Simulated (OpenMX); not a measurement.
# NaI (Fm-3m) in OpenMX: reference runs

Reference runs on NaI: the cell as given and a disturbed copy.

Everything below comes from runs of OpenMX 3.8.5. Logs are shortened: lines on timing, memory, paths and dates and some standing lists are left out, and cuts for length are marked.

## 1. Starting point

It takes space group Fm-3m (No. 225, cubic). Conventional cell: a = 6.473 Å, b = 6.473 Å, c = 6.473 Å, α = 90.00°, β = 90.00°, γ = 90.00°. Around I (site symmetry m-3m) lie 6 Na at 3.24 Å. Na (site symmetry m-3m) is surrounded by 6 I at 3.24 Å.

## 2. Single point, PBE

Contents of NaI.dat:

```
System.CurrrentDirectory             ./
System.Name                          NaI
DATA.PATH                            ./DFT_DATA13
level.of.stdout                      1
level.of.fileout                     1
Species.Number                       2
<Definition.of.Atomic.Species
  I   I7.0-s3p2d2f1          I_PBE13
  Na  Na9.0-s3p2d1           Na_PBE13
Definition.of.Atomic.Species>

Atoms.Number                         2
Atoms.SpeciesAndCoordinates.Unit     FRAC
<Atoms.SpeciesAndCoordinates
    1  I     0.5000000000    0.5000000000    0.5000000000   3.500  3.500
    2  Na    0.0000000000    0.0000000000    0.0000000000   4.500  4.500
Atoms.SpeciesAndCoordinates>

Atoms.UnitVectors.Unit               Ang
<Atoms.UnitVectors
     0.0000000000    3.2364000000    3.2364000000
     3.2364000000    0.0000000000    3.2364000000
     3.2364000000    3.2364000000    0.0000000000
Atoms.UnitVectors>

scf.XcType                           GGA-PBE
scf.SpinPolarization                 off
scf.ElectronicTemperature            580.226
scf.energycutoff                     500.0
scf.maxIter                          100
scf.EigenvalueSolver                 band
scf.Kgrid                            7 7 7
scf.Mixing.Type                      rmm-diisk
scf.Init.Mixing.Weight               0.05
scf.Min.Mixing.Weight                0.001
scf.Max.Mixing.Weight                0.3
scf.Mixing.History                   25
scf.Mixing.StartPulay                8
scf.criterion                        1.0e-8
scf.stress.tensor                    on
MD.Type                              nomd
```

Potentials or basis: OpenMX 2013 PBE set, I7.0-s3p2d2f1, Na9.0-s3p2d1, grid cutoff 500 Ry.

The run is started by

```
openmx NaI.dat -nt 1 > NaI.std
```

NaI.out:

```text
Required cutoff energy (Ryd) for 3D-grids = 500.0000
      Used cutoff energy (Ryd) for 3D-grids = 494.7422, 494.7422, 494.7422
  Num. of grids of a-, b-, and c-axes = 50, 50, 50

  Num.Grid1.    50
  Num.Grid2.    50
  Num.Grid3.    50

  Cell_Volume =    457.523157231464 (Bohr^3)
  GridVol     =      0.003660185258 (Bohr^3)
  Cell vectors (bohr) of the grid cell (gtv)
    gtv_a =  0.000000000000,  0.122318183789,  0.122318183789
    gtv_b =  0.122318183789,  0.000000000000,  0.122318183789
    gtv_c =  0.122318183789,  0.122318183789,  0.000000000000
    |gtv_a| =  0.172984034439
    |gtv_b| =  0.172984034439
    |gtv_c| =  0.172984034439

***********************************************************

***********************************************************
                  SCF history at MD= 1
***********************************************************

   SCF=   1  NormRD=  1.000000000000  Uele= -13.384905908679
   SCF=   2  NormRD=  0.289883444333  Uele= -13.390138983503
   SCF=   3  NormRD=  0.268685982386  Uele= -13.394524375581
   SCF=   4  NormRD=  0.166033252356  Uele= -13.417508333590
   SCF=   5  NormRD=  0.110350504485  Uele= -13.434266223780
   SCF=   6  NormRD=  0.077182157325  Uele= -13.446311109101
   SCF=   7  NormRD=  0.055456629110  Uele= -13.454909192099
   SCF=   8  NormRD=  0.040293894085  Uele= -13.461028022282
   SCF=   9  NormRD=  0.001618085698  Uele= -13.476031509868
   SCF=  10  NormRD=  0.000238045732  Uele= -13.476202580391
   SCF=  11  NormRD=  0.000033505757  Uele= -13.476196191565
   SCF=  12  NormRD=  0.000001503209  Uele= -13.476190753699
   SCF=  13  NormRD=  0.000000068306  Uele= -13.476190902870
   SCF=  14  NormRD=  0.000000003123  Uele= -13.476190869568
   SCF=  15  NormRD=  0.000000000267  Uele= -13.476190868659

***********************************************************
        Total energy (Hartree) at MD = 1
***********************************************************

  Uele.        -13.476190868659

  Ukin.         34.612958810525
  UH0.        -482.834809530378
  UH1.           0.003713746768
  Una.         -16.408511901062
  Unl.         -18.992401813021
  Uxc0.         -6.041984246249
  Uxc1.         -6.041984246249
  Ucore.       434.989955728429
  Uhub.          0.000000000000
  Ucs.           0.000000000000
  Uzs.           0.000000000000
  Uzo.           0.000000000000
  Uef.           0.000000000000
  UvdW           0.000000000000
  Utot.        -60.713063451238

  Note:
[... 19 lines left out ...]
  (see also PRB 72, 045121(2005) for the energy contributions)

  Chemical potential (Hartree)      -0.156250000000

***********************************************************
           Eigenvalues (Hartree) of SCF KS-eq.
***********************************************************

   Chemical Potential (Hatree) =  -0.15625000000000
   Number of States            =  16.00000000000000
   Eigenvalues
              Up-spin           Down-spin

   kloop=0
   k1=  -0.42857 k2=  -0.42857 k3=  -0.42857

    1   -2.09747364228906  -2.09747364228906
    2   -1.06642231818153  -1.06642231818153
    3   -1.06622421599867  -1.06622421599867
    4   -1.06622421312353  -1.06622421312353
    5   -0.62804210618761  -0.62804210618761
    6   -0.31391879334994  -0.31391879334994
    7   -0.24584037236954  -0.24584037236954
    8   -0.24584031464785  -0.24584031464785
    9   -0.04695017815045  -0.04695017815045
   10    0.04030506704366   0.04030506704366
   11    0.04030517094839   0.04030517094839
   12    0.08177166112365   0.08177166112365
   13    0.15728463983953   0.15728463983953
   14    0.20625578308767   0.20625578308767
   [... 26 higher levels ...]

   kloop=1
   k1=  -0.42857 k2=  -0.42857 k3=  -0.28571

    1   -2.09747022981358  -2.09747022981358
    2   -1.06640000097449  -1.06640000097449
    3   -1.06624286660793  -1.06624286660793
    4   -1.06623967744710  -1.06623967744710
    5   -0.62813633134043  -0.62813633134043
    6   -0.30571968188683  -0.30571968188683
    7   -0.25455929512654  -0.25455929512654
    8   -0.25023211840892  -0.25023211840892
    9   -0.03111740101755  -0.03111740101755
   10    0.01791580784610   0.01791580784610
   11    0.05496676678215   0.05496676678215
   12    0.06262779222263   0.06262779222263
   13    0.16239174484046   0.16239174484046
   14    0.21365237086466   0.21365237086466
   [... 26 higher levels ...]

   [... 169 further k-points ...]

   kloop=171
   k1=   0.00000 k2=  -0.00000 k3=   0.00000

    1   -2.09746542029708  -2.09746542029708
    2   -1.06624808153890  -1.06624808153890
    3   -1.06621849757324  -1.06621849757324
    4   -1.06621849474900  -1.06621849474900
    5   -0.63895778753835  -0.63895778753835
    6   -0.23592634529716  -0.23592634529716
    7   -0.23590454791166  -0.23590454791166
    8   -0.23590454671889  -0.23590454671889
    9   -0.09850051214772  -0.09850051214772
   10    0.05493235554394   0.05493235554394
   11    0.05513226670995   0.05513226670995
   12    0.05513228120810   0.05513228120810
   13    0.12608511248873   0.12608511248873
   14    0.12608512031473   0.12608512031473
   [... 26 higher levels ...]

***********************************************************
                   Mulliken populations
***********************************************************

  Total spin moment (muB)   0.000000000

                    Up spin      Down spin     Sum           Diff
      1    I      3.387463860  3.387463860   6.774927719   0.000000000
      2   Na      4.612536140  4.612536140   9.225072281   0.000000000

 Sum of MulP: up   =     8.00000 down          =     8.00000
              total=    16.00000 ideal(neutral)=    16.00000

  Decomposed Mulliken populations

    1    I          Up spin      Down spin     Sum           Diff
            multiple
  s           0    0.976396470  0.976396470   1.952792940   0.000000000
   sum over m      0.976396470  0.976396470   1.952792940   0.000000000
  s           1    0.007344982  0.007344982   0.014689964   0.000000000
   sum over m      0.007344982  0.007344982   0.014689964   0.000000000
  s           2   -0.000619265 -0.000619265  -0.001238531   0.000000000
   sum over m     -0.000619265 -0.000619265  -0.001238531   0.000000000
   sum over m+mul  0.983122187  0.983122187   1.966244373   0.000000000
  px          0    0.820785028  0.820785028   1.641570057   0.000000000
  py          0    0.820785110  0.820785110   1.641570221   0.000000000
  pz          0    0.820785116  0.820785116   1.641570233   0.000000000
   sum over m      2.462355255  2.462355255   4.924710510   0.000000000
  px          1   -0.014120260 -0.014120260  -0.028240521   0.000000000
  py          1   -0.014120232 -0.014120232  -0.028240465   0.000000000
  pz          1   -0.014120234 -0.014120234  -0.028240469   0.000000000
   sum over m     -0.042360727 -0.042360727  -0.084721454   0.000000000
   sum over m+mul  2.419994528  2.419994528   4.839989056   0.000000000
  d3z^2-r^2   0   -0.001002273 -0.001002273  -0.002004546   0.000000000
  dx^2-y^2    0   -0.001002285 -0.001002285  -0.002004569   0.000000000
  dxy         0    0.000831048  0.000831048   0.001662096   0.000000000
  dxz         0    0.000831049  0.000831049   0.001662099   0.000000000
  dyz         0    0.000831052  0.000831052   0.001662103   0.000000000
   sum over m      0.000488591  0.000488591   0.000977183   0.000000000
  d3z^2-r^2   1   -0.003810511 -0.003810511  -0.007621022   0.000000000
  dx^2-y^2    1   -0.003810535 -0.003810535  -0.007621069   0.000000000
  dxy         1   -0.002996282 -0.002996282  -0.005992563   0.000000000
  dxz         1   -0.002996282 -0.002996282  -0.005992565   0.000000000
  dyz         1   -0.002996287 -0.002996287  -0.005992574   0.000000000
   sum over m     -0.016609897 -0.016609897  -0.033219794   0.000000000
   sum over m+mul -0.016121306 -0.016121306  -0.032242611   0.000000000
  f5z^2-3r^2  0    0.000047210  0.000047210   0.000094419   0.000000000
  f5xz^2-xr^2 0    0.000081254  0.000081254   0.000162509   0.000000000
  f5yz^2-yr^2 0    0.000081255  0.000081255   0.000162509   0.000000000
  fzx^2-zy^2  0    0.000101681  0.000101681   0.000203363   0.000000000
  fxyz        0    0.000021778  0.000021778   0.000043555   0.000000000
  fx^3-3*xy^2 0    0.000067636  0.000067636   0.000135273   0.000000000
  f3yx^2-y^3  0    0.000067636  0.000067636   0.000135273   0.000000000
   sum over m      0.000468451  0.000468451   0.000936901   0.000000000
   sum over m+mul  0.000468451  0.000468451   0.000936901   0.000000000

    2   Na          Up spin      Down spin     Sum           Diff
            multiple
  s           0    1.000483463  1.000483463   2.000966926   0.000000000
   sum over m      1.000483463  1.000483463   2.000966926   0.000000000
  s           1    0.209201556  0.209201556   0.418403113   0.000000000
   sum over m      0.209201556  0.209201556   0.418403113   0.000000000
  s           2    0.001281549  0.001281549   0.002563099   0.000000000
   sum over m      0.001281549  0.001281549   0.002563099   0.000000000
   sum over m+mul  1.210966569  1.210966569   2.421933138   0.000000000
  px          0    1.000217936  1.000217936   2.000435872   0.000000000
  py          0    1.000217936  1.000217936   2.000435873   0.000000000
  pz          0    1.000217926  1.000217926   2.000435853   0.000000000
   sum over m      3.000653799  3.000653799   6.001307597   0.000000000
  px          1    0.100243438  0.100243438   0.200486875   0.000000000
  py          1    0.100243336  0.100243336   0.200486673   0.000000000
  pz          1    0.100243040  0.100243040   0.200486079   0.000000000
   sum over m      0.300729814  0.300729814   0.601459628   0.000000000
   sum over m+mul  3.301383612  3.301383612   6.602767225   0.000000000
  d3z^2-r^2   0    0.040232002  0.040232002   0.080464004   0.000000000
  dx^2-y^2    0    0.040233330  0.040233330   0.080466659   0.000000000
  dxy         0    0.006573531  0.006573531   0.013147061   0.000000000
  dxz         0    0.006573545  0.006573545   0.013147090   0.000000000
  dyz         0    0.006573552  0.006573552   0.013147104   0.000000000
   sum over m      0.100185959  0.100185959   0.200371918   0.000000000
   sum over m+mul  0.100185959  0.100185959   0.200371918   0.000000000

***********************************************************
       xyz-coordinates (Ang) and forces (Hartree/Bohr)
***********************************************************

<coordinates.forces
  2
    1     I     3.23640   3.23640   3.23640  -0.000000000030 -0.000000000001  0.000000000000
    2    Na     0.00000   0.00000   0.00000   0.000000000029  0.000000000001 -0.000000000000
coordinates.forces>

***********************************************************
       Fractional coordinates of the final structure
***********************************************************

     1      I     0.50000000000000   0.50000000000000   0.50000000000000
     2     Na     0.00000000000000   0.00000000000000   0.00000000000000
```

It took 71 s on 1 thread of Arm Neoverse V2, shared host; peak memory 1.4 GiB.

Results:

| Property | Result |
| --- | --- |
| Free energy | -1652.0866 eV |
| Pressure | 0.7 GPa |
| Band gap on the k mesh | 3.74 eV, direct |

Levels at points of the mesh, in eV from the valence-band top:
| k point | band 6 | band 7 | band 8 | band 9 | band 10 | band 11 |
| --- | --- | --- | --- | --- | --- | --- |
| (0.00, 0.00, 0.00) | 0.00 | 0.00 | 0.00 | 3.74 | 7.91 | 7.92 |

Caveat: spin-orbit coupling is left out, which moves the levels of the heavy elements; the basis of atomic orbitals isn't converged, which shifts pressures, moduli and gaps. Expect the measured gap to be larger: semilocal functionals such as PBE lack the derivative discontinuity.

## 3. Single point, PBE (atoms moved at random, drawn with an rms of 0.05 Å)

NaI.dat, as its differences from that of step 2:

```diff
@@ -4,3 +4,3 @@
 level.of.stdout                      1
-level.of.fileout                     1
+level.of.fileout                     0
 Species.Number                       2
@@ -14,4 +14,4 @@
 <Atoms.SpeciesAndCoordinates
-    1  I     0.5000000000    0.5000000000    0.5000000000   3.500  3.500
-    2  Na    0.0000000000    0.0000000000    0.0000000000   4.500  4.500
+    1  I     0.5002340000    0.5001800000    0.4969770000   3.500  3.500
+    2  Na    0.0117890000    0.0048040000   -0.0069950000   4.500  4.500
 Atoms.SpeciesAndCoordinates>
```

Potentials or basis: OpenMX 2013 PBE set, I7.0-s3p2d2f1, Na9.0-s3p2d1, grid cutoff 500 Ry.

The run is started by

```
openmx NaI.dat -nt 1 > NaI.std
```

NaI.out:

```text
Required cutoff energy (Ryd) for 3D-grids = 500.0000
      Used cutoff energy (Ryd) for 3D-grids = 494.7422, 494.7422, 494.7422
  Num. of grids of a-, b-, and c-axes = 50, 50, 50

  Num.Grid1.    50
  Num.Grid2.    50
  Num.Grid3.    50

  Cell_Volume =    457.523157231464 (Bohr^3)
  GridVol     =      0.003660185258 (Bohr^3)
  Cell vectors (bohr) of the grid cell (gtv)
    gtv_a =  0.000000000000,  0.122318183789,  0.122318183789
    gtv_b =  0.122318183789,  0.000000000000,  0.122318183789
    gtv_c =  0.122318183789,  0.122318183789,  0.000000000000
    |gtv_a| =  0.172984034439
    |gtv_b| =  0.172984034439
    |gtv_c| =  0.172984034439

***********************************************************

***********************************************************
                  SCF history at MD= 1
***********************************************************

   SCF=   1  NormRD=  1.000000000000  Uele= -13.384886301042
   SCF=   2  NormRD=  0.290224717839  Uele= -13.390097472389
   SCF=   3  NormRD=  0.268994311413  Uele= -13.394465575478
   SCF=   4  NormRD=  0.166200717246  Uele= -13.417355846001
[... 174 lines left out ...]
  fzx^2-zy^2  0    0.000101655  0.000101655   0.000203309   0.000000000
  fxyz        0    0.000021744  0.000021744   0.000043487   0.000000000
  fx^3-3*xy^2 0    0.000067548  0.000067548   0.000135096   0.000000000
  f3yx^2-y^3  0    0.000067636  0.000067636   0.000135272   0.000000000
   sum over m      0.000468675  0.000468675   0.000937349   0.000000000
   sum over m+mul  0.000468675  0.000468675   0.000937349   0.000000000

    2   Na          Up spin      Down spin     Sum           Diff
            multiple
  s           0    1.000474578  1.000474578   2.000949155   0.000000000
   sum over m      1.000474578  1.000474578   2.000949155   0.000000000
  s           1    0.209100708  0.209100708   0.418201415   0.000000000
   sum over m      0.209100708  0.209100708   0.418201415   0.000000000
  s           2    0.001281765  0.001281765   0.002563531   0.000000000
   sum over m      0.001281765  0.001281765   0.002563531   0.000000000
   sum over m+mul  1.210857051  1.210857051   2.421714102   0.000000000
  px          0    1.000241503  1.000241503   2.000483007   0.000000000
  py          0    1.000241239  1.000241239   2.000482478   0.000000000
  pz          0    1.000221977  1.000221977   2.000443954   0.000000000
   sum over m      3.000704719  3.000704719   6.001409438   0.000000000
  px          1    0.100251147  0.100251147   0.200502294   0.000000000
  py          1    0.100197079  0.100197079   0.200394159   0.000000000
  pz          1    0.100007056  0.100007056   0.200014111   0.000000000
   sum over m      0.300455282  0.300455282   0.600910564   0.000000000
   sum over m+mul  3.301160001  3.301160001   6.602320002   0.000000000
  d3z^2-r^2   0    0.040089563  0.040089563   0.080179125   0.000000000
  dx^2-y^2    0    0.040206561  0.040206561   0.080413121   0.000000000
  dxy         0    0.006585446  0.006585446   0.013170891   0.000000000
  dxz         0    0.006690773  0.006690773   0.013381546   0.000000000
  dyz         0    0.006720213  0.006720213   0.013440426   0.000000000
   sum over m      0.100292555  0.100292555   0.200585110   0.000000000
   sum over m+mul  0.100292555  0.100292555   0.200585110   0.000000000

***********************************************************
       xyz-coordinates (Ang) and forces (Hartree/Bohr)
***********************************************************

<coordinates.forces
  2
    1     I     3.22720   3.22737   3.23774   0.000040575134  0.000481422124  0.001038721375
    2    Na     3.22931   3.25192   0.05370   0.000106946588 -0.000958217580 -0.000794560468
coordinates.forces>

***********************************************************
       Fractional coordinates of the final structure
***********************************************************

     1      I     0.50023400000000   0.50018000000000   0.49697700000000
     2     Na     0.01178900000000   0.00480400000000   0.99300500000000
```

It took 68 s on 1 thread of Arm Neoverse V2, shared host; peak memory 1.4 GiB.

Results:

```
Free energy            : -1652.0855 eV
Pressure               : 0.7 GPa
Largest force          : 0.064 eV/Å
Band gap on the k mesh : 3.74 eV, direct
```

Forces on the atoms (eV/Å):
```
I    0.002  0.025  0.053
Na   0.005 -0.049 -0.041
```

Caveat: spin-orbit coupling is left out, which moves the levels of the heavy elements; the basis of atomic orbitals isn't converged, which shifts pressures, moduli and gaps.
